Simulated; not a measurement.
MnSe:

```xyz
2
Lattice="0.0000 2.9100 2.9100 2.9100 0.0000 2.9100 2.9100 2.9100 0.0000" Properties=species:S:1:pos:R:3 pbc="T T T"
Se    4.3650    4.3650    4.3650
Mn    0.0000    0.0000    0.0000
```

Base run:

```yaml
Program: an electronic-structure code
Functional: PBEsol
Potentials_or_basis: all-electron LAPW, scalar-relativistic
Cutoff: 285 eV (chosen from the basis error)
Basis_error_allowed: 0.001 eV/atom
k_mesh: 8 × 8 × 8
Occupations: fermi-dirac, width 0.05 eV
Spin: collinear spin, ferromagnetic start
Starting_moments: "[0.0, 4.0] μB"
Hubbard_terms: Mn d U = 4 eV
```

Its results: band gap on the k mesh 0.71 eV, direct; pressure 3.8 GPa; net moment 5.00 μB per cell; site moments Se +0.04; Mn +4.58 μB.

Q: The run is repeated on the same cell with these changes: hubbard terms from Mn d U = 4 eV to Mn d U = 6 eV. What comes out?

A: Band gap on the k mesh 0.84 eV, direct; pressure 5.1 GPa; net moment 5.00 μB per cell; site moments Se +0.00; Mn +4.64 μB.

Caveats: the magnetic state may not be the lowest; U is the effective U less J, on atomic orbitals that reach past the spheres; a cell with one magnetic atom can't hold antiferromagnetic order, which such compounds often take.

A k mesh can miss the band edges.

Time and hardware: two timed runs behind this (inputs of 2 atoms) took 20 s of wall time each, on 2 threads of Arm Neoverse V2. Launch command: `dft run input.yaml --threads 2 --pin off --max-ram 6144MiB --backend cpu --events-out ev --progress --plain --runs-dir out`. The hosts were shared, and the program was a development build.
